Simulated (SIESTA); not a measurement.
NaGdS2 under changes of volume

One of the cells (22.650 Å³/atom); the others are scaled copies at fixed shape and fractional positions:

```
Gd S Na
1.0
     1.99343    1.15091    6.58153
    -1.99343    1.15091    6.58153
     0.00000   -2.30182    6.58153
Gd S Na
1 2 1
Direct
  0.50000 0.50000 0.50000
  0.75668 0.75668 0.75668
  0.24332 0.24332 0.24332
  0.00000 0.00000 0.00000
```

- Program: SIESTA 5.4.2
- Functional: LDA
- Potentials or basis: PseudoDojo 0.4 standard with PseudoDojo 3+ lanthanides (4f in the core) (PBE and LDA files)
- Basis: DZP (energy shift 0.003 Ry; two zetas on semicore shells)
- Grid cutoff: 800 Ry
- Energy shift: 0.003 Ry
- k mesh: 6 × 6 × 6
- Occupations: fermi-dirac, width 0.05 eV
- Spin: collinear spin, ferromagnetic start
- Starting moments: [7.0, 0.0, 0.0, 0.0] μB

```tsv
volume (Å³/atom)	energy over the lowest point (meV/atom)	pressure (GPa)	gap on the mesh (eV)	largest force (eV/Å)
21.725	1.58	1.4	1.83	0.336
22.187	0.00	-0.2	1.87	0.178
22.650	2.71	-1.6	1.90	0.029
23.112	?	?	?	?
23.574	19.28	-4.0	1.96	0.233
```

Question: What does the run at 23.112 Å³/atom give?

Answer: Energy over the lowest point 9.28 meV/atom; pressure -2.9 GPa; gap on the mesh 1.93 eV; largest force 0.107 eV/Å.

Worked out: A Birch-Murnaghan fit of order 2 (a polynomial in V^(-2/3)) to the other rows has its minimum at 22.12 Å³/atom with B0 = V·E''(V) = 72 GPa at fixed shape and positions, which overstates the stiffness. It gives 9.26 meV/atom at 23.112 Å³/atom, against the run's 9.28, and -dE/dV = -2.9 GPa, against -2.9. A straight line through the other rows of the gap, of slope 1.57 eV per unit of ln V, gives 1.93 eV, against the run's 1.93.

Energies are extrapolated to zero smearing.


A mesh can miss the band edges.

Timing: 5 timed runs behind this (LDA single point; inputs of 4 atoms) took 7.8 to 8.9 min of wall time each (median 8.1 min), on one thread of Arm Neoverse V2. Launch command of the longest: `siesta NaGdS2.fdf > NaGdS2.out 2>&1`. The hosts were shared with other jobs, which can slow a run.
